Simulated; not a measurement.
Set up this calculation, as the native input.

```
Task                : single point
Functional          : PBE
Potentials or basis : all-electron LAPW, scalar-relativistic
Cutoff              : 212 eV (chosen from the basis error)
Basis error allowed : 0.001 eV/atom
k mesh              : 9 × 9 × 9
Occupations         : gaussian, width 0.014 eV
Spin                : no spin polarisation
```

Crystal: ZrS.

```xyz
2
Lattice="0.0000 2.6250 2.6250 2.6250 0.0000 2.6250 2.6250 2.6250 0.0000" Properties=species:S:1:pos:R:3 pbc="T T T"
Zr    0.0000    0.0000    0.0000
S     2.6250    2.6250    2.6250
```

These files were run (other wordings do the same):

input.yaml

```yaml
crystal:
  lattice:
    - [0.0, 2.625, 2.625]
    - [2.625, 0.0, 2.625]
    - [2.625, 2.625, 0.0]
  atoms:
    - { symbol: Zr, position: [0.0, 0.0, 0.0] }
    - { symbol: S, position: [0.5, 0.5, 0.5] }
kpoints:
  mp_grid: { grid: [9, 9, 9] }
scf:
  occupations: { method: gaussian, width: 0.014 }
hamiltonian:
  xc: pbe
  pseudopotentials: { kind: all_electron, lapw: { basis_error: 0.001 } }
output:
  forces: true
  stress: true
  eigenvalues: true
```

Potentials or basis: all-electron LAPW, scalar-relativistic.

The run is started by

```sh
$ dft run input.yaml --threads 1 --pin off --max-ram 3072MiB --backend cpu --events-out ev --progress --plain --runs-dir out
```

Results of the run:

```
Pressure               : -1.7 GPa
Band gap on the k mesh : none (metal or under the smearing width)
```

It took 4.8 s on 1 thread of Arm Neoverse V2, on a shared host, peak memory 0.27 GiB.
